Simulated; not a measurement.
# GeS (Cmcm): reference runs

Reference runs on GeS: the cell as given and a disturbed copy.

Everything below comes from runs of the program. Logs are shortened: lines on timing, memory, paths and dates and some standing lists are left out, and cuts for length are marked.

### 1 The crystal as given

It takes space group Cmcm (No. 63, orthorhombic). The conventional cell has a = 3.868 Å, b = 11.058 Å, c = 3.862 Å, α = 90.00°, β = 90.00°, γ = 90.00°. Ge (site symmetry m2m) has 1 S at 2.35 Å as nearest neighbours. Around S (site symmetry m2m) lie 1 Ge at 2.35 Å.

Measurements of this composition are mostly on another form, of space group No. 62.

### 2 Single point, PBE

input.yaml

```yaml
crystal:
  lattice:
    - [1.9341189539, -5.5289978241, 0.0]
    - [1.9341189539, 5.5289978241, 0.0]
    - [0.0, 0.0, 3.86175071]
  atoms:
    - { symbol: Ge, position: [0.13830015, 0.86169985, 0.25] }
    - { symbol: Ge, position: [0.86169985, 0.13830015, 0.75] }
    - { symbol: S, position: [0.35090328, 0.64909672, 0.25] }
    - { symbol: S, position: [0.64909672, 0.35090328, 0.75] }
hamiltonian:
  xc: pbe
  pseudopotentials: { kind: paw }
kpoints:
  mp_grid: { grid: [7, 7, 7] }
scf:
  occupations: { method: fermi_dirac, width: 0.05 }
output:
  forces: true
  stress: true
  eigenvalues: true
```

Potentials or basis: built-in PAW.

On the command line:

```sh
$ dft run input.yaml --threads 2 --pin off --max-ram 5120MiB --backend cpu --events-out ev --progress --plain --runs-dir out
```

The program printed:

```text
Warning: RAYON_NUM_THREADS=2 ignored (pool sized by the plan → 2); use --threads N
Engine: dft, aarch64-unknown-linux-gnu
Pseudopotentials: kind: paw
Pseudopotential: Ge, paw, valence charge 14, recommended cutoff 420 eV (normal), Ge.paw
Pseudopotential: S, paw, valence charge 6, recommended cutoff 420 eV (normal), S.paw
Functional definition: PBE
  parameter kappa = 0.804
  parameter beta = 0.06672455060314922
  exchange = pbe_x(kappa = kappa, mu = beta*pi^2/3)
  correlation = pbe_c(beta = beta)
Crystal: 4 atoms, lattice volume = 82.593 Å³
Basis set: ecut = 420 eV, 1637 PW (Γ), exchange–correlation on 80×80×54 points (8 copies of the dense FFT grid, shifted against one another)
Bands: 24, of which v1, the nominal top of the filled ones, is band 20 counted from 1 (19 counted from 0)
Symmetry: 8 space group operations
Space group: Cmcm (ITA 63), of the structure as read, at distance tolerance 4.4e-5 Å
k-points: 64 of 343
Non-local potential: Ge, projectors of the file, l = 0: 2, l = 1: 2, l = 2: 3, l = 3: 1
Non-local potential: S, projectors of the file, l = 0: 2, l = 1: 2, l = 2: 2
PAW form: soft (Blöchl's): semilocal exchange-correlation on the pseudo side does not see the compensation charge
PAW one-centre angular grid: Ge, 590 points (default); XC on 64 Gauss nodes
PAW one-centre angular grid: S, 110 points (default); XC on 64 Gauss nodes
Initial density: superposition of atomic densities (neutral atoms: chi_scale 0, normalization atom), corrected by the library's trained network
Initial wavefunctions: pseudopotential atomic-orbital guess
Functional: x = pbe(κ = 0.804, μ = 0.2195149727645171), c = pbe(β = 0.06672455060314922)
SCF iter   1: F=—  HF=-10394.973759 eV  |F-HF|=—  |Δ(HF+E_count)|=         —  Δρ=1.86e-3  dr2=5.82e-3  ethr=1.77e-3  ⟨swp⟩=5.5  Hψ=6709  notcnv=0
preconditioner: auto → Resta (q_TF=auto, 2.418 Å⁻¹)  ε∞=3.0  [insulator: Δε(μ)=0.803 eV  Ē_g=18.199 eV  σ=0.050 eV  W_gap=1.00  n_scr=26 (ndim 8)  ℏωp=25.8 eV  f_vac=0.000  D(μ)=0.00/eV (n_scr^D=0)  ε∞_Penn≈3.0]
SCF iter   2: F=—  HF=-10394.971859 eV  |F-HF|=—  |Δ(HF+E_count)|=   1.90e-3  Δρ=9.10e-4  dr2=7.26e-4  ethr=1.45e-5  ⟨swp⟩=2.4  Hψ=3299  notcnv=0
SCF iter   3: F=—  HF=-10394.972052 eV  |F-HF|=—  |Δ(HF+E_count)|=   1.93e-4  Δρ=3.35e-4  dr2=7.41e-5  ethr=1.82e-6  ⟨swp⟩=2.0  Hψ=2816  notcnv=0
SCF iter   4: F=—  HF=-10394.972154 eV  |F-HF|=—  |Δ(HF+E_count)|=   1.02e-4  Δρ=1.64e-4  dr2=2.19e-5  ethr=1.85e-7  ⟨swp⟩=2.0  Hψ=2678  notcnv=0
SCF iter   5: F=—  HF=-10394.972177 eV  |F-HF|=—  |Δ(HF+E_count)|=   2.33e-5  Δρ=3.69e-5  dr2=1.58e-6  ethr=5.48e-8  ⟨swp⟩=2.0  Hψ=2168  notcnv=0
SCF iter   6: F=—  HF=-10394.972179 eV  |F-HF|=—  |Δ(HF+E_count)|=   1.41e-6  Δρ=1.31e-5  dr2=1.22e-7  ethr=3.96e-9  ⟨swp⟩=2.0  Hψ=2125  notcnv=0
SCF iter   7: F=-10394.972179 eV  HF=-10394.972179 eV  |F-HF|=8.08e-10  |Δ(HF+E_count)|=   1.30e-7  Δρ=2.00e-6  dr2=3.27e-9  ethr=2.50e-10  ⟨swp⟩=4.3  Hψ=5310  notcnv=0
SCF 1 converged in 7 iterations: F = -10394.972179 eV  dr2 = 3.27e-9
SCF converged after 7 iterations
Free energy (F): -10394.972179 eV
Harris-Foulkes:  -10394.972179 eV  (|F-HF|=8.08e-10)
Internal energy: -10394.972172 eV  (E = F + TS)
E sigma→0 (E₀):  -10394.972175 eV
Entropy (-TS):   -0.000007 eV (-0.002 meV/atom)
Fermi energy:    7.884917 eV
--- Per-component energies (eV) ---
  E_band       = -302.336439
  E_kinetic    = 431.565709
  E_local      = -5166.198620  (includes V_loc(G=0)·N_el)
  E_nonlocal   = 884.704313
  E_hartree    = 2232.897132
  E_xc         = -344.736948
  E_vxc        = -302.764705  (∫ρ·V_xc dr)
  E_paw        = -5229.349450  (= ΣΔE_a)
  E_vpaw       = -615.435288  (= ΣTr[D̂ρ^β])
  E_aug_tail   = 0.000650  (compensation charges beyond the density's cutoff)
  E_ewald      = -3203.854959
  E_smearing   = -0.000007  (= −TS)
  E_closure    = -0.000000  (closes the sum)
  Σ components = -10394.972179   (vs F -10394.972179, Δ=0.00e0)
--- Forces (eV/Å), atoms counted from 1 ---
  atom   1  Ge    -0.00000000     0.20084292     0.00000000
  atom   2  Ge     0.00000000    -0.20084292     0.00000000
  atom   3  S      0.00000000    -0.24700502     0.00000000
  atom   4  S     -0.00000000     0.24700502     0.00000000
  max |Σ_I F_I| component: 2.78e-17 eV/Å
--- Stress (GPa, compression-positive) ---
        1.123316      -0.000000       0.000000
       -0.000000       2.374710       0.000000
        0.000000       0.000000       1.159619
  P = ⅓ Tr σ = 1.5525 GPa (15.525 kbar)
--- Band table (eV; the first three rows and the last of 64) ---
  k-point 0: bands = ["-16.9868", "-16.9834", "-16.9824", "-16.9784", "-16.9351", "-16.9288", "-16.9242", "-16.9214", "-16.9174", "-16.9124", "-7.0423", "-4.6465", "0.3845", "1.9721", "2.6750", "3.6119", "3.8430", "5.2826", "5.7422", "7.0544", "11.2587", "11.9916", "12.4429", "12.7113"]
  k-point 1: bands = ["-16.9856", "-16.9830", "-16.9825", "-16.9794", "-16.9338", "-16.9284", "-16.9237", "-16.9214", "-16.9176", "-16.9136", "-6.8958", "-4.6422", "-0.0409", "1.9387", "2.3185", "3.9494", "4.0121", "5.4087", "6.1094", "6.8429", "11.1094", "11.4001", "11.5269", "12.4377"]
  k-point 2: bands = ["-16.9842", "-16.9829", "-16.9817", "-16.9809", "-16.9306", "-16.9269", "-16.9224", "-16.9219", "-16.9182", "-16.9167", "-6.4740", "-4.7467", "-0.6597", "0.9586", "2.6690", "4.4183", "4.4957", "5.6940", "6.4313", "6.8324", "9.7416", "9.8029", "10.7057", "11.0044"]
  k-point 63: bands = ["-16.9847", "-16.9835", "-16.9806", "-16.9796", "-16.9302", "-16.9280", "-16.9216", "-16.9190", "-16.9190", "-16.9174", "-5.7152", "-5.1684", "-1.2571", "-0.6181", "5.0202", "5.0398", "5.2878", "5.7402", "6.5474", "7.2785", "9.0463", "9.4189", "9.8537", "10.1063"]
```

Wall time 2.9 s (2 threads of Arm Neoverse V2, shared host); peak memory 0.4 GiB.

What came out:

- Free energy: -10394.9722 eV
- Pressure: 1.6 GPa
- Largest force: 0.247 eV/Å
- Band gap on the k mesh: 0.79 eV, indirect (least direct gap 1.38 eV)

Forces on the atoms (eV/Å):
```
Ge   0.000  0.201  0.000
Ge   0.000 -0.201  0.000
S    0.000 -0.247  0.000
S    0.000  0.247  0.000
```

Stress tensor (GPa, compression positive):
```
1.12 0.00 0.00
0.00 2.37 0.00
0.00 0.00 1.16
```

Levels at points of the mesh, in eV from the valence-band top:
```tsv
k point	band 18	band 19	band 20	band 21	band 22	band 23
(0.00, 0.00, 0.00)	-2.18	-1.72	-0.41	3.79	4.53	4.98
```

Caveat: odd divisions of the mesh miss points on the zone boundary, where band edges often lie, so the gap on the mesh can be too wide. A k mesh can miss the band edges.

### 3 Single point, PBE (atoms moved at random, drawn with an rms of 0.05 Å)

input.yaml

```yaml
crystal:
  lattice:
    - [1.9341189539, -5.5289978241, 0.0]
    - [1.9341189539, 5.5289978241, 0.0]
    - [0.0, 0.0, 3.86175071]
  atoms:
    - { symbol: Ge, position: [0.132858, 0.859837, 0.252521] }
    - { symbol: Ge, position: [0.850184, 0.135198, 0.735067] }
    - { symbol: S, position: [0.361207, 0.663565, 0.25607] }
    - { symbol: S, position: [0.668638, 0.362167, 0.750547] }
hamiltonian:
  xc: pbe
  pseudopotentials: { kind: paw }
kpoints:
  mp_grid: { grid: [7, 7, 7] }
scf:
  occupations: { method: fermi_dirac, width: 0.05 }
output:
  forces: true
  stress: true
  eigenvalues: true
```

Potentials or basis: built-in PAW.

On the command line:

```sh
$ dft run input.yaml --threads 2 --pin off --max-ram 5120MiB --backend cpu --events-out ev --progress --plain --runs-dir out
```

The program printed:

```text
Warning: RAYON_NUM_THREADS=2 ignored (pool sized by the plan → 2); use --threads N
[... 9 set-up lines as earlier in the session ...]
Crystal: 4 atoms, lattice volume = 82.593 Å³
Basis set: ecut = 420 eV, 1637 PW (Γ), exchange–correlation on 80×80×54 points (8 copies of the dense FFT grid, shifted against one another)
Bands: 24, of which v1, the nominal top of the filled ones, is band 20 counted from 1 (19 counted from 0)
Symmetry: 1 space group operations
Space group: P1 (ITA 1), of the structure as read, at distance tolerance 4.4e-5 Å
k-points: 172 of 343 (time reversal used)
[... 5 set-up lines as earlier in the session ...]
[... 17 lines left out ...]
E sigma→0 (E₀):  -10394.920411 eV
Entropy (-TS):   -0.000002 eV (-0.001 meV/atom)
Fermi energy:    7.926049 eV
--- Per-component energies (eV) ---
  E_band       = -302.910665
  E_kinetic    = 432.789766
  E_local      = -5202.071605  (includes V_loc(G=0)·N_el)
  E_nonlocal   = 885.168230
  E_hartree    = 2250.290345
  E_xc         = -345.179992
  E_vxc        = -303.356385  (∫ρ·V_xc dr)
  E_paw        = -5229.692847  (= ΣΔE_a)
  E_vpaw       = -616.018551  (= ΣTr[D̂ρ^β])
  E_aug_tail   = 0.000632  (compensation charges beyond the density's cutoff)
  E_ewald      = -3186.224939
  E_smearing   = -0.000002  (= −TS)
  E_closure    = 0.000000  (closes the sum)
  Σ components = -10394.920412   (vs F -10394.920412, Δ=0.00e0)
--- Forces (eV/Å), atoms counted from 1 ---
  atom   1  Ge    -0.07834600     0.19588551    -0.05444104
  atom   2  Ge    -0.07733280    -1.01876323    -0.02841430
  atom   3  S      0.09456041    -0.27367244    -0.01649077
  atom   4  S      0.06111764     1.09655950     0.09934465
  max |Σ_I F_I| component: 9.35e-6 eV/Å
--- Stress (GPa, compression-positive) ---
        1.741493      -0.081953       0.049019
       -0.081953       5.864770       0.154445
        0.049019       0.154445       1.581640
  P = ⅓ Tr σ = 3.0626 GPa (30.626 kbar)
--- Band table (eV; the first three rows and the last of 172) ---
  k-point 0: bands = ["-17.0480", "-17.0435", "-16.9850", "-16.9780", "-16.9769", "-16.8783", "-16.8745", "-16.8236", "-16.8067", "-16.8018", "-7.2015", "-4.6718", "0.1678", "1.9867", "2.7489", "3.5092", "3.7173", "5.3449", "5.7506", "7.1080", "11.0642", "11.7817", "12.3149", "12.6948"]
  k-point 1: bands = ["-17.0469", "-17.0442", "-16.9844", "-16.9783", "-16.9768", "-16.8773", "-16.8751", "-16.8230", "-16.8070", "-16.8020", "-7.0552", "-4.6788", "-0.2108", "1.9586", "2.3636", "3.8017", "3.9056", "5.4595", "6.1220", "6.8891", "10.9520", "11.1897", "11.5252", "12.4241"]
  k-point 2: bands = ["-17.0458", "-17.0446", "-16.9831", "-16.9792", "-16.9764", "-16.8766", "-16.8750", "-16.8218", "-16.8076", "-16.8022", "-6.6343", "-4.8178", "-0.7528", "0.9957", "2.6637", "4.2630", "4.3942", "5.7047", "6.3993", "6.8655", "9.6285", "9.7603", "10.7680", "11.1183"]
  k-point 171: bands = ["-17.0468", "-17.0436", "-16.9829", "-16.9781", "-16.9774", "-16.8776", "-16.8740", "-16.8212", "-16.8077", "-16.8024", "-6.4134", "-4.8972", "-1.0512", "0.7976", "2.9842", "3.9009", "4.8604", "5.5170", "6.3796", "6.9559", "9.5515", "9.7855", "10.4056", "11.2619"]
```

Run time: 12 s. Hardware: 2 threads of Arm Neoverse V2, shared host; peak memory 0.52 GiB.

Results:

```yaml
Free_energy: -10394.9204 eV
Pressure: 3.1 GPa
Largest_force: 1.103 eV/Å
Band_gap_on_the_k_mesh: 0.95 eV, indirect (least direct gap 1.36 eV)
```

Forces on the atoms (eV/Å):
```
Ge  -0.078  0.196 -0.054
Ge  -0.077 -1.019 -0.028
S    0.095 -0.274 -0.016
S    0.061  1.097  0.099
```

Caveat: odd divisions of the mesh miss points on the zone boundary, where band edges often lie, so the gap on the mesh can be too wide. A k mesh can miss the band edges.
